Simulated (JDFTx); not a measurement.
**InTe: equation of state with LDA**

The system is InTe.

```
Te In
1.0
     0.00000    3.08000    3.08000
     3.08000    0.00000    3.08000
     3.08000    3.08000    0.00000
Te In
1 1
Direct
  0.50000 0.50000 0.50000
  0.00000 0.00000 0.00000
```

```json
{"Program": "JDFTx 1.7.0 (patched build)", "Task": "equation of state", "Functional": "LDA", "Potentials or basis": "PseudoDojo-SR-LDA-0.4.1-standard", "Cutoff": "1088 eV", "Density cutoff": "8708 eV", "k mesh": "8 × 8 × 8", "Occupations": "fermi-dirac, width 0.05 eV", "Spin": "no spin polarisation", "Bands": "21", "Density cutoff over wavefunction cutoff": "8", "Max SCF steps": "100", "SCF threshold on the energy": "1e-09 Ha", "Solver of the electrons": "scf"}
```

The equilibrium volume is 28.44 Å³/atom, the bulk modulus is 52 GPa and the pressure derivative of the bulk modulus is 5.0.

Energy against volume, from the lowest point:
```
volume (Å³/atom)  energy (meV/atom)
          27.465               5.59
          28.049               0.66
          28.634               0.00
          29.218               3.10
          29.802               9.53
          30.387              18.91
          30.971              30.91
```

Spin-orbit coupling is left out, which matters for the levels of Te. LDA usually gives volumes a few per cent too small.
